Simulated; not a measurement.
This was printed by a script on the program's Python interface, for a projected density of states of AlP, space group P6_3mc. What did the script look like? Settings: PBEsol, PAW, cutoff 550 eV, 6×6×4 k-points, fixed occupations.

```yaml
crystal:
  lattice:
    - [3.86348, 0.00000, 0.00000]
    - [-1.93174, 3.34587, 0.00000]
    - [0.00000, 0.00000, 6.34144]
  atoms:
    - { symbol: Al, position: [0.33333, 0.66667, 0.00007] }
    - { symbol: Al, position: [0.66667, 0.33333, 0.50007] }
    - { symbol: P, position: [0.33333, 0.66667, 0.37493] }
    - { symbol: P, position: [0.66667, 0.33333, 0.87493] }
```

```console
$ python run_pdos.py
E-EF      Al 3S    Al 3P     P 3S     P 3P
-10.0     0.384    0.778    1.667    0.078
 -9.5     0.165    0.928    2.028    0.038
 -9.0     0.000    0.000    0.000    0.000
 -8.5     0.000    0.000    0.000    0.000
 -8.0     0.000    0.000    0.000    0.000
 -7.5     0.000    0.000    0.000    0.000
 -7.0     0.000    0.000    0.000    0.000
 -6.5     0.000    0.000    0.000    0.000
 -6.0     0.000    0.000    0.000    0.000
 -5.5     0.108    0.046    0.004    0.206
 -5.0     0.868    0.279    0.121    1.619
 -4.5     0.413    0.184    0.138    0.982
 -4.0     0.158    0.157    0.091    0.566
 -3.5     0.133    0.404    0.067    0.894
 -3.0     0.118    0.509    0.062    1.117
 -2.5     0.110    0.628    0.050    1.456
 -2.0     0.123    0.905    0.060    2.432
 -1.5     0.101    1.139    0.048    3.411
 -1.0     0.021    0.522    0.009    2.028
 -0.5     0.003    0.151    0.001    0.905
  0.0     0.000    0.000    0.000    0.003
  0.5     0.000    0.000    0.000    0.000
  1.0     0.000    0.000    0.000    0.000
  1.5     0.000    0.000    0.000    0.000
  2.0     0.028    0.043    0.015    0.011
  2.5     0.262    0.675    0.215    0.178
  3.0     0.519    1.178    0.376    0.330
  3.5     0.366    0.746    0.221    0.338
  4.0     0.635    1.031    0.264    0.590
  4.5     0.401    1.143    0.183    0.525
  5.0     0.272    1.305    0.165    0.500
  5.5     0.240    1.382    0.134    0.571
  6.0     0.139    0.863    0.092    0.356
```

One script that gives this output:

The script, `run_pdos.py`:
```python
"""Projected density of states of AlP."""

import sys
import warnings

import dft as az
import numpy as np
from pymatgen.core import Lattice, Structure
from pymatgen.io.ase import AseAtomsAdaptor

KGRID = (6, 6, 4)
FUNCTIONAL = "pbesol"
ECUT = 550
N_EMPTY = 14

warnings.simplefilter("ignore", az.DeckWarning)

pmg_structure = Structure(
    Lattice([(3.86348279, 0.0, 0.0), (-1.93174139, 3.34587424, 0.0), (0.0, 0.0, 6.34144315)]),
    ["Al", "Al", "P", "P"],
    [
        (1 / 3, 2 / 3, 6.9e-05),
        (2 / 3, 1 / 3, 0.500069),
        (1 / 3, 2 / 3, 0.374931),
        (2 / 3, 1 / 3, 0.874931),
    ],
)
alp = az.Crystal.from_ase(AseAtomsAdaptor.get_atoms(pmg_structure))

calc = (
    alp.calculation()
    .occupations(az.OccupationsMethod.FIXED)
    .kpoints(*KGRID)
    .functional(FUNCTIONAL)
    .basis(ECUT)
    .scf(extra_bands=N_EMPTY)
    .density_of_states(projected=True, energy_step=0.05)
)
try:
    done = calc.run(threads=1, backend="cpu")
except az.NonConvergedError as error:
    sys.exit(f"no convergence: {error}")
except az.RefusalError as error:
    sys.exit(f"input refused: {error}")
r = done.report

dos = done.density_of_states()
energy = np.asarray(dos.energies_ev) - dos.fermi_ev
curves = {}
for site in done.projected_density_of_states().sites:
    for shell in site.shells:
        weight = sum(np.sum(curve.g_bin_mean_per_ev, axis=0) for curve in shell.curves)
        name = f"{site.species} {shell.label}"
        curves[name] = curves.get(name, 0) + weight

print("E-EF   " + " ".join(f"{name:>8s}" for name in curves))
for e in np.arange(-10, 6 + 0.1, 0.5):
    print(f"{e:5.1f}  " + " ".join(f"{np.interp(e, energy, g):8.3f}" for g in curves.values()))
```

Semilocal gaps usually lie well under measured ones. With fixed filling the reported Fermi level is the top filled level among the k-points of the SCF. The crystal has a gap of about 1.82 eV on the mesh; bins of finite width blur the band edges. The structure comes from a database of computed cells and needn't be a stable or known phase. Curves are summed over the cell's atoms. Only shells that the potentials hold have channels, so projections don't add up to the total, least of all where a shell is missing (p of most metals); heights and places of peaks move with the mesh. The density of states is complete only as far up as bands were computed. Run time: 3.9 s on 1 thread of Intel(R) Xeon(R) Processor @ 2.30GHz, with other jobs on the host, peak memory 0.56 GiB.
